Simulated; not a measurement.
**What spin–orbit coupling does to the bands of TiRu**

```
CELL_PARAMETERS angstrom
3.06700 0.00000 0.00000
0.00000 3.06700 0.00000
0.00000 0.00000 3.06700
ATOMIC_POSITIONS crystal
Ti 0.50000 0.50000 0.50000
Ru 0.00000 0.00000 0.00000
```

Atom numbers follow the list: Ti1, Ru2.

The cell is COD entry 1527977, as deposited and not checked against the literature; nothing was relaxed.

Levels of theory: DFT, PBE, all-electron LAPW, scalar-relativistic; DFT, PBE, all-electron LAPW, Dirac equation with spin-orbit coupling.

Numerical set-up: a Γ-centred 13×13×13 k mesh, Fermi–Dirac smearing of 0.08 eV, basis error target 0.5 meV/atom, no spin polarisation.

Levels between -6 and 1 eV, each run counted from its own valence-band top where it has a gap, else its Fermi level. Scalar levels are listed once for both spins; with the coupling every spinor state is counted. Levels near the edges of the range can cross them.

**Question.** At Γ (0.000, 0.000, 0.000) the scalar-relativistic levels are -5.00 (×2), -1.56 (×3). What are they with spin–orbit coupling?

**Answer.** -5.01 (×4), -1.61 (×4), -1.44 (×2).

**Question.** At X (0.000, 0.500, 0.000) the scalar-relativistic levels are -4.40, -3.45, -3.20, -1.81 (×2), -0.97, -0.61, 0.59 (×2). What are they with spin–orbit coupling?

**Answer.** -4.40 (×2), -3.46 (×2), -3.21 (×2), -1.88 (×2), -1.74 (×2), -0.97 (×2), -0.60 (×2), 0.56 (×2), 0.63 (×2).

**Question.** At M (0.500, 0.500, 0.000) the scalar-relativistic levels are -5.06, -4.83, -3.14 (×2), 0.43, 0.88. What are they with spin–orbit coupling?

**Answer.** -5.07 (×2), -4.83 (×2), -3.18 (×2), -3.10 (×2), 0.43 (×2), 0.88 (×2).

Run times: of two timed runs behind this (inputs of 2 atoms), the shorter took 12 s of wall time and the longer 4.5 min, on one thread (processor not recorded). The program was a development build.
